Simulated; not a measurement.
Crystal: EuNi2As2.

```
Eu As Ni
1.0
    -2.04372    2.04372    5.06339
     2.04372   -2.04372    5.06339
     2.04372    2.04372   -5.06339
Eu As Ni
1 2 2
Cartesian
  0.0000 0.0000 0.0000
  0.0000 0.0000 3.6922
  0.0000 0.0000 6.4346
  2.0437 0.0000 2.5317
  0.0000 2.0437 2.5317
```

The cell is a database's computed one.

```yaml
Program: an electronic-structure code
Task: relaxation of cell and atoms
Functional: PBEsol
Dispersion: D4
Potentials_or_basis: built-in PAW
Cutoff: "420 eV (not typed: the program's choice for these potentials)"
k_mesh: 9 × 9 × 9
Occupations: fermi-dirac, width 0.05 eV
Spin: collinear spin, ferromagnetic start
Starting_moments: "[7.0, 0.0, 0.0, 1.0, 1.0] μB"
```

At the start: volume 16.92 Å³/atom.

Task: How do energy, volume and symmetry change on relaxing?

Result: It ends after 5 steps and the volume is 15.84 Å³/atom (-6.4 %); space group I4/mmm (No. 139, to 0.05 Å); moment 6.74 μB per cell.

The path:
| step | energy change (eV) | largest force (eV/Å) | volume (Å³) |
| --- | --- | --- | --- |
| 1 | 0.0000 | 0.1344 | 84.59 |
| 2 | -0.1078 | 0.1675 | 79.24 |
| 3 | -0.1098 | 0.0159 | 79.38 |
| 4 | -0.1100 | 0.0007 | 79.22 |
| 5 | -0.1080 | 0.0009 | 79.22 |

Final structure:
```yaml
crystal:
  lattice:
    - [-2.00342, 2.00342, 4.93427]
    - [2.00342, -2.00342, 4.93427]
    - [2.00342, 2.00342, -4.93427]
  atoms:
    - { symbol: Eu, position: [0.00000, 0.00000, 0.00000] }
    - { symbol: As, position: [0.36939, 0.36939, 0.00000] }
    - { symbol: As, position: [0.63061, 0.63061, 0.00000] }
    - { symbol: Ni, position: [0.25000, 0.75000, 0.50000] }
    - { symbol: Ni, position: [0.75000, 0.25000, 0.50000] }
```

Caveat: the plane-wave basis is chosen anew once the cell has moved, so the energies of steps on either side of that aren't comparable; without U or exact exchange the f levels are misplaced, which can close gaps and shift moments and volumes; the PAW data sets come from PBE, with cores solved anew for the run's functional, which leaves a small shift of forces and pressure.

Cost: the PBEsol+D4 cell relaxation behind this (5 atoms in its input) needed 78 s on 2 threads of Intel Xeon 6975P-C (Granite Rapids), with a peak memory of 0.82 GiB. The command was `dft run input.yaml --threads 2 --pin off --max-ram 5632MiB --backend cpu --events-out ev --progress --plain --runs-dir out`. The host was shared with other jobs. The program was a development build.
